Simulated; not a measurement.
**Sensitivity of the gradients in Na4BeAlSi4ClO12 to the input**

This input was run with an electronic-structure code:

```yaml
crystal:
  lattice:
    - [-4.32, 4.32, 4.4365]
    - [4.32, -4.32, 4.4365]
    - [4.32, 4.32, -4.4365]
  atoms:
    - { symbol: Na, position: [0.379, 0.3381, 0.3535] }
    - { symbol: Na, position: [0.6619, 0.0154, 0.0409] }
    - { symbol: Na, position: [0.9846, 0.0255, 0.6465] }
    - { symbol: Na, position: [0.9745, 0.621, 0.9591] }
    - { symbol: Be, position: [0.75, 0.25, 0.5] }
    - { symbol: Al, position: [0.25, 0.75, 0.5] }
    - { symbol: Si, position: [0.7491, 0.5085, 0.266] }
    - { symbol: Si, position: [0.4915, 0.7575, 0.2406] }
    - { symbol: Si, position: [0.2425, 0.4831, 0.734] }
    - { symbol: Si, position: [0.5169, 0.2509, 0.7594] }
    - { symbol: Cl, position: [0.0, 0.0, 0.0] }
    - { symbol: O, position: [0.576, 0.5921, 0.2847] }
    - { symbol: O, position: [0.4079, 0.6926, 0.9839] }
    - { symbol: O, position: [0.3074, 0.2913, 0.7153] }
    - { symbol: O, position: [0.7087, 0.424, 0.0161] }
    - { symbol: O, position: [0.6873, 0.996, 0.3857] }
    - { symbol: O, position: [0.004, 0.3897, 0.6913] }
    - { symbol: O, position: [0.6103, 0.3016, 0.6143] }
    - { symbol: O, position: [0.6984, 0.3127, 0.3087] }
    - { symbol: O, position: [0.2863, 0.5633, 0.5742] }
    - { symbol: O, position: [0.4367, 0.0109, 0.723] }
    - { symbol: O, position: [0.9891, 0.7121, 0.4258] }
    - { symbol: O, position: [0.2879, 0.7137, 0.277] }
  symmetry: { detect: false }
kpoints:
  mp_grid: { grid: [5, 5, 5] }
scf:
  occupations: { method: fermi_dirac, width: 0.02 }
hamiltonian:
  xc: pbe
  pseudopotentials: { kind: paw }
output:
  forces: true
  stress: true
  populations: true
  efg:
    quadrupole_moments_barn: { Na: 0.104, Be: 0.05288, Al: 0.1466, Cl: -0.08112, O: -0.02558 }
    contact_densities: true
basis:
  ecutrho_ratio: 8
```

```sh
dft run input.yaml --threads 1 --pin off --max-ram 3072MiB --backend cpu --events-out ev --progress --plain --runs-dir out
```

It converged. Of its output the block on the nuclei alone is shown, without the SCF iterations, energies, forces and stress (one atom of each set):

```
--- PAW observables at the nuclei: V_zz in 10²¹ V/m², potentials from the cell's mean, atoms counted from 1 ---
  atom   1  Na V_zz =    -0.549718   η = 0.3057   by run symmetry: not_imposed   C_q = -1.3824 MHz
            electrostatic potential = -976.641644 V   contact ρ = 5904.312866 e/Å³
  atom   5  Be V_zz =    -0.037913   η = 0.0000   by run symmetry: not_imposed   C_q = -0.0485 MHz
            electrostatic potential = -240.193228 V   contact ρ = 238.452476 e/Å³
  atom   6  Al V_zz =    -0.467483   η = 0.0000   by run symmetry: not_imposed   C_q = -1.6571 MHz
            electrostatic potential = -1225.511647 V   contact ρ = 10079.785485 e/Å³
  atom   7  Si V_zz =    -3.015499   η = 0.7136   by run symmetry: not_imposed
            electrostatic potential = -1354.538204 V   contact ρ = 12802.204716 e/Å³
  atom  11  Cl V_zz =    +0.411771   η = 0.0000   by run symmetry: not_imposed   C_q = -0.8077 MHz
            electrostatic potential = -1773.799886 V   contact ρ = 24092.767797 e/Å³
  atom  12  O  V_zz =    +8.056913   η = 0.2527   by run symmetry: not_imposed   C_q = -4.9834 MHz
            electrostatic potential = -618.019753 V   contact ρ = 2153.954759 e/Å³
  atom  16  O  V_zz =    +5.691027   η = 0.1030   by run symmetry: not_imposed   C_q = -3.5200 MHz
            electrostatic potential = -619.292952 V   contact ρ = 2154.458587 e/Å³
  atom  20  O  V_zz =    +6.048382   η = 0.4211   by run symmetry: not_imposed   C_q = -3.7411 MHz
            electrostatic potential = -618.594628 V   contact ρ = 2154.237182 e/Å³
```

**Question.** Can these gradients be trusted, and how do they compare with a run on standard settings?

**Answer.** They agree with the standard run. Against the standard input the change is `basis.ecutrho_ratio`: not typed → 8; `crystal.symmetry`: not typed → {detect: false}; `kpoints.mp_grid.grid`: [4, 4, 4] → [5, 5, 5]. A site carries the number of its first atom; V_zz in 10²¹ V/m².

```tsv
site	V_zz standard	η standard	V_zz here	η here
Na	-0.55	0.30	-0.55	0.31
Be	-0.038	0.00	-0.038	0.00
Al	-0.47	0.00	-0.47	0.00
Si	-3.01	0.71	-3.02	0.71
Cl	0.41	0.00	0.41	0.00
O12	8.05	0.25	8.06	0.25
O16	5.69	0.10	5.69	0.10
O20	6.04	0.42	6.05	0.42
```

No V_zz moves by more than 0.01. SCF iterations: 7 and 7.

On the reference run: At this cell the principal stresses reach 5 GPa in size with PBE, which can matter for small gradients. The largest force is 0.6 eV/Å, so the atoms aren't at the calculated equilibrium and relaxing them would move these values.

Of two timed runs behind this (inputs of 23 atoms), the shorter took 30 s of wall time and the longer 2.5 min, on one thread of AMD EPYC 9R14 (Zen 4). The hosts were shared, so the times are rough. The program was a development build.
